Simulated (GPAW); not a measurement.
Wanted: an ASE script for a GPAW 26.7.0 run.

```yaml
Task: relaxation of cell and atoms
Functional: PBEsol
Potentials_or_basis: PAW data sets generated in the run's folder for this functional
Cutoff: 600 eV
Basis: pw
k_mesh: 11 × 11 × 11
Occupations: fermi-dirac, width 0.05 eV
Spin: no spin polarisation
Maxiter: 150
Optimizer: BFGS
Fmax: 0.02 eV/Å
Max_steps: 60
Convergence: density=1e-05 forces=0.0001
```

The system is Ta.

```
CELL_PARAMETERS angstrom
-1.65128 1.65128 1.65128
1.65128 -1.65128 1.65128
1.65128 1.65128 -1.65128
ATOMIC_POSITIONS crystal
Ta 0.00000 0.00000 0.00000
```

The input as run:

run.py

```python
from ase import Atoms
from ase.filters import FrechetCellFilter
from ase.io import write
from ase.optimize import BFGS
from gpaw import GPAW, PW, setup_paths

setup_paths.insert(0, '.')

atoms = Atoms(['Ta'],
              cell=[[-1.65128, 1.65128, 1.65128],
                    [1.65128, -1.65128, 1.65128],
                    [1.65128, 1.65128, -1.65128]],
              scaled_positions=[[0.0, 0.0, 0.0]],
              pbc=True)

calc = GPAW(mode=PW(600),
            xc='PBEsol',
            kpts={'size': (11, 11, 11), 'gamma': True},
            occupations={'name': 'fermi-dirac', 'width': 0.05},
            nbands=15,
            convergence={'density': 1e-05, 'forces': 0.0001},
            maxiter=150,
            txt='gpaw.txt')
atoms.calc = calc
opt = BFGS(FrechetCellFilter(atoms), trajectory='relax.traj', logfile='-')
done = opt.run(fmax=0.02, steps=60)
calc.write('gs.gpw')
write('result.traj', atoms)
print('Converged:', done)
print('Cell:', atoms.cell.cellpar().round(4))
print('Volume:', round(atoms.get_volume(), 4))
print(atoms.get_scaled_positions().round(5))
```

Potentials or basis: PAW data sets generated in the run's folder for this functional, pw.

Run with:

```bash
$ gpaw-setup -f PBEsol Ta
$ OMP_NUM_THREADS=1 python run.py
```

Results of the run:

| Property | Result |
| --- | --- |
| Relaxed volume | 17.66 Å³/atom |
| Relaxed cell | a = 2.842 Å, b = 2.842 Å, c = 2.842 Å, α = 109.47°, β = 109.47°, γ = 109.47° |
| Space group after relaxing (to 0.05 Å) | Im-3m (No. 229) |
| Energy gained by relaxing | 5.0 meV/atom |
| Ionic steps | 2 |
| Pressure after relaxing | -0.1 GPa |
| Band gap on the k mesh | none (metal or under the smearing width) |

Caveat: the real-space grid changes only in steps as the cell moves.

It took 35 s on 1 thread of Intel(R) Xeon(R) Platinum 8488C (Sapphire Rapids), on a shared host, peak memory 0.15 GiB.
